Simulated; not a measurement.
# SrGeO3: relaxation of cell and atoms with PBE

The system is SrGeO3.

```
CELL_PARAMETERS angstrom
3.85681 0.00000 0.00000
0.00000 3.85681 0.00000
0.00000 0.00000 3.85681
ATOMIC_POSITIONS crystal
Sr 0.00000 0.00000 0.00000
Ge 0.50000 0.50000 0.50000
O 0.00000 0.50000 0.50000
O 0.50000 0.00000 0.50000
O 0.50000 0.50000 0.00000
```

The cell comes from a database or a generator and needn't be the stable form of this composition.

```
Program             : unnamed code
Task                : relaxation of cell and atoms
Functional          : PBE
Potentials or basis : built-in PAW
Cutoff              : 420 eV (not typed: the program's choice for these potentials)
k mesh              : 7 × 7 × 7
Occupations         : fermi-dirac, width 0.05 eV
Spin                : no spin polarisation
```

| Item | Value |
| --- | --- |
| Relaxed volume | 11.46 Å³/atom |
| Relaxed cell | a = 3.855 Å, b = 3.855 Å, c = 3.855 Å, α = 90.00°, β = 90.00°, γ = 90.00° |
| Space group after relaxing (to 0.05 Å) | Pm-3m (No. 221) |
| Energy gained by relaxing | 0.0 meV/atom |
| Ionic steps | 4 |
| Pressure after relaxing | 0.0 GPa |
| Band gap on the k mesh | none (metal or under the smearing width) |

Final structure:
```
Sr Ge O
1.0
     3.85499    0.00000    0.00000
     0.00000    3.85499    0.00000
     0.00000    0.00000    3.85499
Sr Ge O
1 1 3
Direct
  0.00000 0.00000 0.00000
  0.50000 0.50000 0.50000
  0.00000 0.50000 0.50000
  0.50000 0.00000 0.50000
  0.50000 0.50000 0.00000
```

Levels at points of the mesh, in eV from the Fermi level:
```csv
k point,band 17,band 18,band 19,band 20,band 21,band 22,band 23,band 24,band 25,band 26
"(0.00, 0.00, 0.00)",-1.32,-1.32,-0.84,-0.84,-0.84,-0.27,5.54,5.54,6.95,7.59
```

It took 8.6 s on 2 threads of Intel(R) Xeon(R) Processor @ 2.50GHz (Skylake/Cascade Lake) (shared host), peak memory 0.38 GiB.

Caveat: the plane-wave basis is chosen anew once the cell has moved, so the energies of steps on either side of that aren't comparable; the pressure holds a Pulay correction of +0.6 GPa for the finite cutoff.
